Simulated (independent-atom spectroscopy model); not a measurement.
# Simulated characterisation of AuI

Density 8.286 g/cm³ (from a cell in the Crystallography Open Database); formula mass 324 g/mol; mass fractions Au 60.8 %, I 39.2 %.

**Neutron scattering length density.** Computed from tabulated neutron scattering lengths and cross sections; absorption goes as the wavelength, and magnetic scattering is left out.

Wavelength 2.36 Å.

* Scattering length density: 2.03 × 10⁻⁶ Å⁻²
* Critical q: 0.0101 Å⁻¹
* Absorption coefficient: 2.12 cm⁻¹
* Incoherent coefficient: 0.0114 cm⁻¹
* N × coherent cross section (no crystal structure): 0.167 cm⁻¹
* 1/e length, absorption and incoherent: 4.70 mm
* X-ray scattering length density at Cu Kα (rₑNΣf₁, Henke): 55.4 × 10⁻⁶ Å⁻²

**Ion backscattering.** Simulated ion backscattering from a thin film (Rutherford cross sections with L'Ecuyer screening, mean atomic weights, no energy loss or resonances); ideal resolution, and atoms about as light as the ion give no peak.

Conditions: 1.5 MeV ⁴He ions, scattering angle 170°.

| energy (keV) | assignment | relative intensity | kinematic factor | cross section (b/sr) |
| --- | --- | --- | --- | --- |
| 1323 | I | 45.4 | 0.8823 | 6.47 |
| 1384 | Au | 100.0 | 0.9225 | 14.3 |
